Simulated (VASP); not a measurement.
# Ga2AsP (R3m) in VASP: G0W0 quasiparticle levels with PBEsol

Aim: the G0W0 quasiparticle levels of Ga2AsP with PBEsol.

Everything below comes from runs of VASP 6.6.1. Logs are shortened: lines on timing, memory, paths and dates and some standing lists are left out, and cuts for length are marked.

### Step 1. The crystal as given

Symmetry: R3m, No. 160, trigonal system. Conventional cell: a = 3.930 Å, b = 3.930 Å, c = 19.252 Å, α = 90.00°, β = 90.00°, γ = 120.00°. As (site symmetry 3m) is surrounded by 4 Ga at 2.42 to 2.45 Å. Ga (site symmetry 3m) has 1 P at 2.36 Å and 3 As at 2.42 Å as nearest neighbours. Ga (site symmetry 3m) is surrounded by 3 P at 2.39 Å and 1 As at 2.45 Å. P (site symmetry 3m) is surrounded by 4 Ga at 2.36 to 2.39 Å.

The cell comes from a database or a generator and needn't be the stable form of this composition.

### Step 2. G0W0 quasiparticle levels, PBEsol

Input file POSCAR:

```
Ga2AsP
1.0
    1.9651094380      1.1345564630      6.4172648725
   -1.9651094380      1.1345564630      6.4172648725
    0.0000000000     -2.2691129260      6.4172648725
As Ga P
1 2 1
Direct
    0.8750665300      0.8750665300      0.8750665300
    0.4975089600      0.4975089600      0.4975089600
    0.0024443000      0.0024443000      0.0024443000
    0.3749802200      0.3749802200      0.3749802200
```

Input file INCAR.step1:

```
PREC = Accurate
ENCUT = 500
EDIFF = 1E-8
ISMEAR = 0
SIGMA = 0.01
LREAL = F
LASPH = T
NELM = 100
ALGO = Normal
LWAVE = T
LCHARG = F
GGA = PS
KPAR = 4
```

Input file INCAR.step2:

```
PREC = Accurate
ENCUT = 500
EDIFF = 1E-8
ISMEAR = 0
SIGMA = 0.01
LREAL = F
LASPH = T
NELM = 1
ALGO = Exact
LWAVE = T
LCHARG = F
GGA = PS
NBANDS = 376
LOPTICS = T
ISTART = 1
KPAR = 4
```

Input file INCAR.step3:

```
PREC = Accurate
ENCUT = 500
EDIFF = 1E-8
ISMEAR = 0
SIGMA = 0.01
LREAL = F
LASPH = T
ALGO = EVGW0
LWAVE = F
LCHARG = F
GGA = PS
NELMGW = 1
NBANDS = 376
ENCUTGW = 150
NOMEGA = 50
PRECFOCK = Fast
ISTART = 1
NBANDSGW = 26
KPAR = 4
```

Input file KPOINTS:

```
Automatic mesh
0
Gamma
  4 4 4
```

Potentials or basis: VASP PAW PBE potentials, release 64 (As_GW, Ga_d_GW, P_GW).

The run is started by

```
$ cat potpaw_PBE.64/As_GW/POTCAR potpaw_PBE.64/Ga_d_GW/POTCAR potpaw_PBE.64/P_GW/POTCAR > POTCAR
$ cp INCAR.step1 INCAR
$ mpirun -np 4 vasp_std > vasp.out
$ cp INCAR.step2 INCAR
$ mpirun -np 4 vasp_std > vasp.out
$ cp INCAR.step3 INCAR
$ mpirun -np 4 vasp_std > vasp.out
```

OUTCAR:

```text
PREC = Accurate
   ENCUT = 500
   EDIFF = 1E-8
   ISMEAR = 0
   LREAL = F
   LASPH = T
   GGA = PS
   NELMGW = 1
   ENCUTGW = 150
   PRECFOCK = Fast
   ISTART = 1

 ion  position               nearest neighbor table
   1  0.875  0.875  0.875-   2 2.42   2 2.42   2 2.42   3 2.45
   2  0.498  0.498  0.498-   4 2.36   1 2.42   1 2.42   1 2.42
   3  0.002  0.002  0.002-   4 2.39   4 2.39   4 2.39   1 2.45
   4  0.375  0.375  0.375-   2 2.36   3 2.39   3 2.39   3 2.39

  LATTYP: Found a trigonal (rhomboedric) cell.
 ALAT       =     6.8066263240
 COS(alpha) =     0.8332984413

  Lattice vectors:

 A1 = (   1.9651094380,   1.1345564630,   6.4172648725)
 A2 = (  -1.9651094380,   1.1345564630,   6.4172648725)
 A3 = (   0.0000000000,  -2.2691129260,   6.4172648725)

Analysis of symmetry for initial positions (statically):
=====================================================================
 Subroutine PRICEL returns:
 Original cell was already a primitive cell.

 Routine SETGRP: Setting up the symmetry group for a
 trigonal (rhombohedral) supercell.

 Subroutine GETGRP returns: Found  6 space group operations
 (whereof  6 operations were pure point group operations)
 out of a pool of 12 trial point group operations.

The static configuration has the point symmetry C_3v.

Analysis of symmetry for dynamics (positions and initial velocities):
=====================================================================
 Subroutine PRICEL returns:
 Original cell was already a primitive cell.

 Routine SETGRP: Setting up the symmetry group for a
 trigonal (rhombohedral) supercell.

 Subroutine GETGRP returns: Found  6 space group operations
 (whereof  6 operations were pure point group operations)
 out of a pool of 12 trial point group operations.

The dynamic configuration has the point symmetry C_3v.

 Subroutine INISYM returns: Found  6 space group operations
 (whereof  6 operations are pure point group operations),
 and found     1 'primitive' translations

----------------------------------------------------------------------------------------

                                     Primitive cell

  volume of cell :      85.8448

  direct lattice vectors                    reciprocal lattice vectors
     1.965109438  1.134556463  6.417264872     0.254438756  0.146900284  0.051943209
    -1.965109438  1.134556463  6.417264872    -0.254438756  0.146900284  0.051943209
[... 50 lines left out ...]
  0.500000  0.250000  0.000000     12.000000
 -0.250000  0.250000  0.000000      6.000000
  0.500000  0.500000 -0.000000      3.000000
  0.250000  0.250000  0.250000      2.000000
  0.500000  0.250000  0.250000      6.000000
 -0.250000  0.250000  0.250000      6.000000
  0.500000  0.500000  0.250000      6.000000
 -0.250000  0.500000  0.250000      6.000000
  0.500000  0.500000  0.500000      1.000000
   k-points           NKPTS =     13   k-points in BZ     NKDIM =     64   number of bands    NBANDS=    376
   number of dos      NEDOS =    301   number of ions     NIONS =      4
   total plane-waves  NPLWV = 125000
   dimension x,y,z NGX =    50 NGY =   50 NGZ =   50
   dimension x,y,z NGXF=   100 NGYF=  100 NGZF=  100
   ions per type =               1   2   1
   NGX,Y,Z   is equivalent  to a cutoff of  12.21, 12.21, 12.21 a.u.
   NGXF,Y,Z  is equivalent  to a cutoff of  24.42, 24.42, 24.42 a.u.
 SYSTEM =  unknown system
   PREC   = accura    normal or accurate (medium, high low for compatibility)
   ISTART =      1    job   : 0-new  1-cont  2-samecut
   ICHARG =      0    charge: 1-file 2-atom 10-const
   ISPIN  =      1    spin polarized calculation?
   LNONCOLLINEAR =      F non collinear calculations
   LSORBIT =      F    spin-orbit coupling
   LASPH  =      T    aspherical Exc in radial PAW
   ENCUT  =  500.0 eV  36.75 Ry    6.06 a.u.  12.41 12.41 12.41*2*pi/ulx,y,z
   NELM   =     60;   NELMIN=  2; NELMDL=  0     # of ELM steps
   EDIFF  = 0.1E-07   stopping-criterion for ELM
   LREAL  =      F    real-space projection
   EDIFFG = 0.1E-06   stopping-criterion for IOM
   NSW    =      0    number of steps for IOM
   IBRION =     -1    ionic relax: 0-MD 1-quasi-New 2-CG
   NFREE  =      0    steps in history (QN), initial steepest desc. (CG)
   ISIF   =      0    stress and relaxation
   ISYM   =      3    0-nonsym 1-usesym 2-fastsym
   POTIM  = 0.5000    time-step for ionic-motion
   TEBEG  =    0.0;   TEEND  =   0.0 temperature during run
   PSTRESS=    0.0 pullay stress
   NELECT =      36.0000    total number of electrons
   NUPDOWN=      -1.0000    fix difference up-down
   EMIN   =  10.00;   EMAX   =-10.00  energy-range for DOS
   EFERMI =   0.00;   METHOD = LEGACY
   ISMEAR =     0;   SIGMA  =   0.01  broadening in eV -4-tet -1-fermi 0-gaus
   EFERMI_NEDOS =   21; number of points for ismear=-14 and -15
   IALGO  =     38    algorithm
   IMIX   =      4    mixing-type and parameters
     AMIX     =   0.40;   BMIX     =  1.00
     AMIX_MAG =   1.60;   BMIX_MAG =  1.00
  volume/ion in A,a.u.               =      21.46       144.83
  Fermi-wavevector in a.u.,A,eV,Ry     =   1.225381  2.315633 20.429929  1.501557
  Thomas-Fermi vector in A             =   2.360421
   LORBIT       =      0    0 simple, 1 ext, 2 COOP (PROOUT), +10 PAW based schemes
   GGA     = PS    functional components
   LHFCALC =     T    Hartree Fock is set to
   PRECFOCK=fast      Normal, Fast or Accurate (Low or Medium for compatibility)
   ENCUT4O =  -1.0   cutoff for four orbital integrals eV
   NKREDX  =     1    reduce k-point grid by
   NKREDY  =     1    reduce k-point grid by
   NKREDZ  =     1    reduce k-point grid by
   AEXX    =    1.0000 exact exchange contribution
   HFSCREEN=    0.0000 screening length (either q_TF or 0.3 A-1)
   HFSCREENC=   0.0000 screening length for correlation (either q_TF or 0.3 A-1)
   ENCUTFOCK=  -1.0 apply spherical cutoff to Coloumb kernel
   IVDW    =     0    specifies the selected vdW correction
   LEPSILON=     F    determine dielectric tensor
   LRPA    =     F    only Hartree local field effects (RPA)
   LRPAFORCE           =     F    calculate RPA forces
   ENCUTGW             = 150.0    cutoff for response function in eV
   ENCUTGWSOFT         = 120.0    soft cutoff for Coulomb kernel in GW response function in eV
   ENCUTLF             =  -1.0    cutoff for local field effects
   NELMGW              =     1    number of iterations in solving QP/BSE equation
   NELMHF              =     1    number of iterations in the inner HF iteration
   NKREDLFX            =     1    NKREDLFY  =   1   NKREDLFZ  =   1
 non-spin polarized calculation
 Gauss-broadening in eV      SIGMA  =   0.01
  energy-cutoff  :      500.00
  volume of cell :       85.84
 maximum number of plane-waves:      2191
 NGX is ok and might be reduce to    50
  NGX = 28; NGY = 28; NGZ = 28
   NGX = 25   NGY = 25   NGZ = 25
 maximum number of plane-waves:       370

 QP shifts <psi_nk| G(iteration)W_0 |psi_nk>: iteration 1
 for sc-GW calculations column KS-energies equals QP-energies in previous step
 and V_xc(KS)=  KS-energies - (<T + V_ion + V_H > + <T+V_H+V_ion>^1  + <V_x>^1)

 k-point   1 :       0.0000    0.0000    0.0000
  band No.  KS-energies  QP-energies   sigma(KS)   V_xc(KS)     V^pw_x(r,r')   Z            occupation Imag(sigma)

      1     -10.8316     -13.0592     -24.7177     -21.4003     -34.6051       0.6715       2.0000       0.2102
      2     -10.7650     -13.0617     -25.0882     -21.6811     -35.0353       0.6741       2.0000       0.1908
      3     -10.7650     -13.0617     -25.0882     -21.6811     -35.0353       0.6741       2.0000       0.1908
      4     -10.6955     -13.0128     -25.1931     -21.7612     -35.1122       0.6752       2.0000       0.1515
      5     -10.6955     -13.0128     -25.1931     -21.7612     -35.1122       0.6752       2.0000       0.1515
      6     -10.6748     -12.9261     -24.8933     -21.5591     -34.8290       0.6752       2.0000       0.1979
[... 378 lines left out ...]
     25       9.7426       9.9506     -10.5922     -10.8722      -5.5502       0.7427       0.0000      -0.1694
     26      10.2914      10.5286     -10.4708     -10.7892      -5.3415       0.7449       0.0000      -0.1864
```

OUTCAR.step1:

```text
PREC = Accurate
   ENCUT = 500
   EDIFF = 1E-8
   ISMEAR = 0
   LREAL = F
[... 541 lines left out ...]
      0.00000      0.00000     16.84660         0.000000      0.000000      0.032428
      0.00000      0.00000      9.57794         0.000000     -0.000000     -0.025166
      0.00000      0.00000      0.04706         0.000000     -0.000000      0.003092
      0.00000      0.00000      7.21904         0.000000     -0.000000     -0.010355
 -----------------------------------------------------------------------------------
    total drift:                                0.000000     -0.000000     -0.000001

  FREE ENERGIE OF THE ION-ELECTRON SYSTEM (eV)
  ---------------------------------------------------
  free  energy   TOTEN  =       -18.7907158629 eV

  energy  without entropy=      -18.7907158629  energy(sigma->0) =      -18.79071586
```

OUTCAR.step2:

```text
PREC = Accurate
   ENCUT = 500
   EDIFF = 1E-8
   ISMEAR = 0
   LREAL = F
[... 981 lines left out ...]
     0.00000    27.13193    27.13193    21.88575     0.00000    -0.00000    -0.00000
     1.91836    37.20690    37.20690    24.52365     0.00000    -0.00000    -0.00000
     3.83672    14.32863    14.32863    18.63779     0.00000     0.00000    -0.00000
     5.75508    -7.81179    -7.81179    -6.70934    -0.00000    -0.00000     0.00000
     7.67344    -3.09913    -3.09913    -3.55637    -0.00000     0.00000     0.00000
     9.59180    -3.53159    -3.53159    -2.95376    -0.00000     0.00000    -0.00000
[... 92 lines left out ...]
   187.99924     0.98477     0.98477     0.98588    -0.00000    -0.00000     0.00000
   189.91760     0.98513     0.98513     0.98622    -0.00000    -0.00000     0.00000
```

Wall time 17 min (4 MPI ranks of Intel Xeon 6975P-C (Granite Rapids), shared host); peak memory 1.6 GiB.

Results:

* Band gap on the k mesh, mean-field level: 0.92 eV, direct
* Quasiparticle gap: 1.79 eV
* Least direct quasiparticle gap: 1.79 eV

Caveat: the k mesh is coarse (spacing up to 0.47 Å⁻¹), so the values aren't converged; bands, screening cutoff and mesh are small and nothing is extrapolated, so the quasiparticle values aren't converged. A k mesh can miss the band edges.
